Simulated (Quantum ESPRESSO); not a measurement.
Crystal: MoPt.

```
Pt Mo
1.0
     2.82147    0.00000    0.00000
    -1.41074    2.44347    0.00000
     0.00000    0.00000    4.52709
Pt Mo
1 1
Direct
  0.33333 0.66667 0.50000
  0.66667 0.33333 0.00000
```

The cell comes from a database or a generator and needn't be the stable form of this composition.

| Item | Value |
| --- | --- |
| Program | Quantum ESPRESSO 7.5 |
| Task | phonons |
| Functional | PBE |
| Potentials or basis | GBRV 1.5 PBE |
| Cutoff | 612 eV |
| Density cutoff | 4898 eV |
| k mesh | 9 × 9 × 5 |
| Occupations | cold, width 0.2 eV |
| Spin | no spin polarisation |
| Target pressure | 5 GPa |
| Mixing beta | 0.5 |
| Most SCF iterations | 120 |
| SCF threshold | 4e-10 Ry |

The cell and the atoms were relaxed first at 5 GPa, to 15.17 Å³/atom (a = 2.794 Å, b = 2.794 Å, c = 4.489 Å, α = 90.00°, β = 90.00°, γ = 120.00°), and the response was taken there.

Q: Where do the zone-centre optical modes lie?

A: E' at 155 cm⁻¹ (IR and Raman); A''2 at 217 cm⁻¹ (IR).

Optical modes at Γ, degenerate ones joined:
| cm⁻¹ | components | symmetry | active in |
| --- | --- | --- | --- |
| 155 | 2 | E' | IR and Raman |
| 217 | 1 | A''2 | IR |

Caveat: the mesh is thin for the phonons of a metal; the cell is more than 3 GPa from zero pressure, which shifts response properties.

The PBE phonon run behind this needed 5.4 min (wall time) on one thread of Arm Neoverse V2. The host was shared with other jobs.
